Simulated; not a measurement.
# Does relaxation matter for the field gradients of Li₆WO₆?

Start: a computed structure from the Materials Project (it need not be an observed phase), taken as it stands.

```cif
data_structure
_symmetry_space_group_name_H-M 'P 1'
_symmetry_Int_Tables_number 1
_cell_length_a 5.5794
_cell_length_b 5.5794
_cell_length_c 5.5794
_cell_angle_alpha 61.166
_cell_angle_beta 61.166
_cell_angle_gamma 61.166
_cell_volume 126.04
loop_
_atom_site_label
_atom_site_type_symbol
_atom_site_fract_x
_atom_site_fract_y
_atom_site_fract_z
_atom_site_occupancy
Li1 Li 0.91525 0.27929 0.48891 1
Li2 Li 0.51109 0.08475 0.72071 1
Li3 Li 0.72071 0.51109 0.08475 1
Li4 Li 0.27929 0.48891 0.91525 1
Li5 Li 0.48891 0.91525 0.27929 1
Li6 Li 0.08475 0.72071 0.51109 1
W7 W 0.00000 0.00000 0.00000 1
O8 O 0.79630 0.09962 0.35123 1
O9 O 0.64877 0.20370 0.90038 1
O10 O 0.90038 0.64877 0.20370 1
O11 O 0.09962 0.35123 0.79630 1
O12 O 0.35123 0.79630 0.09962 1
O13 O 0.20370 0.90038 0.64877 1
```

Sites (sets of like atoms) are named by element and the number of their first atom in this list.

Level of theory: DFT, PBE, plane waves and PAW, scalar-relativistic, 420 eV cutoff, Γ-centred 5×5×5 k-points, Fermi–Dirac smearing 0.02 eV.

The largest force at the start is 0.13 eV/Å. Relaxing the ions at fixed cell moves them by 0.009 Å at most (atom 2, Li) and 0.008 Å rms.

```
site  atom  moved (Å)                  first shell before                   first shell after  V_zz before (10²¹ V/m²)  η before
  Li     1      0.009                  4 O at 1.89–2.03 Å                  4 O at 1.89–2.04 Å                    -0.19      0.55
   W     7      0.000                       6 O at 1.93 Å                       6 O at 1.94 Å                     0.69      0.00
   O     8      0.007  4 Li at 1.89–2.03 Å, 1 W at 1.93 Å  4 Li at 1.89–2.04 Å, 1 W at 1.94 Å                    -1.14      0.52
```

Q: What are V_zz and η after the relaxation?

A: 

```tsv
site	atom	V_zz after	η after	change of V_zz
Li	1	-0.19	0.52	0.00
W	7	1.68	0.00	+0.99
O	8	-1.12	0.62	+0.02
```

The largest change of V_zz is on W, from 0.69 to 1.68. In per cent, |V_zz| changes by +142 on W, -2 on O (all sites that start above 0.5).

Without spin–orbit coupling the gradients at and beside W can be off by some per cent, at some sites by more. With these PAW files V_zz is typically within 2 to 3 % of all-electron values, but misses above 10 % occur on Li.

Run times: of two timed runs behind this (inputs of 13 atoms), the shorter took 12 s of wall time and the longer 21 s, on one thread of Arm Neoverse V2. Launch command: `dft run input.yaml --threads 1 --pin off --max-ram 2560MiB --backend cpu --events-out ev --progress --plain --runs-dir out`. The hosts were shared, and the program was a development build.
